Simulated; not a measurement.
Runs of the program on Si2W. Symmetry: I4/mmm, No. 139, tetragonal system. Conventional cell: a = 3.214 Å, b = 3.214 Å, c = 7.830 Å, α = 90.00°, β = 90.00°, γ = 90.00°. W (site symmetry 4/mmm) is surrounded by 10 Si at 2.62 Å. Around Si (site symmetry 4mm) lie 5 Si at 2.59 to 2.63 Å and 5 W at 2.62 Å.

```csv
task,level,potentials or basis,spin,k mesh,cutoff (eV),pressure (GPa),V0 of scaled cells (Å³/atom),B0 (GPa),largest force (eV/Å)
band structure,PBEsol,"all-electron LAPW, relativistic spinors","SOC, no magnetisation",9 × 9 × 9,219,(a),-,-,0.01
band structure,PBEsol,"all-electron LAPW, scalar-relativistic",off,9 × 9 × 9,218,(b),-,-,0.01
equation of state,r2SCAN,"all-electron LAPW, scalar-relativistic",off,12 × 12 × 12,-,-,13.41,237,-
equation of state,LDA,"all-electron LAPW, scalar-relativistic",off,12 × 12 × 12,-,-,13.14,241,-
```

Alike in all rows: cell as given; smearing fermi-dirac 0.05 eV; basis error allowed 0.002 eV/atom.

Fill in the values left out.

(a) -2.1; (b) -2.0.

Caveats: the k mesh is thin for a metal, which can move the energy by tens of meV per atom (some runs); the cell was scaled at fixed shape and fractional positions, which overstates the stiffness of a crystal with free parameters, most of all of layers and chains (some runs).

Wall time of the runs with 3 atoms in the input: PBEsol band structure, 17 s; LDA equation of state, 53 s; r2SCAN equation of state, 62 s; PBEsol band structure with spin-orbit coupling, 3.2 min. They ran on 2 threads of AMD EPYC 9R45 (Zen 5) or Arm Neoverse V1. This isn't a like-for-like benchmark. The hosts were shared, and the program was a development build.
